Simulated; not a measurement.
The system is TaC.

```
Ta C
1.0
     0.00000    2.22300    2.22300
     2.22300    0.00000    2.22300
     2.22300    2.22300    0.00000
Ta C
1 1
Direct
  0.00000 0.00000 0.00000
  0.50000 0.50000 0.50000
```

Program: an electronic-structure code. Alike in all runs: potentials or basis built-in PAW; cell as given; smearing methfessel-paxton 0.1 eV. Hardware: 1 thread of AMD EPYC 9B45 (Zen 5), with other jobs on the host.

Order these runs on this cell by their wall time, lowest first.
A. task atomic charges; level PBE; spin SOC, no magnetisation; k mesh 7 × 7 × 7; cutoff (eV) 420; other keys hamiltonian.xc = pbe
B. task electron localisation function; level r2SCAN+D3(BJ)+U; spin SOC, no magnetisation; U Ta d U = 6.2 eV; k mesh 10 × 10 × 10; cutoff (eV) 500; hubbard projectors atomic; double counting fll
C. task projected density of states; level r2SCAN+rVV10; spin off; k mesh 10 × 10 × 10; cutoff (eV) 500

C (2.6 s), B (5.8 s), A (13 s).

Caveats: U without spin polarisation on a metal has little footing (some runs); the U is typed as a test and isn't derived for this compound (some runs); the dispersion damping was fitted for another functional or another form of the correction (some runs).
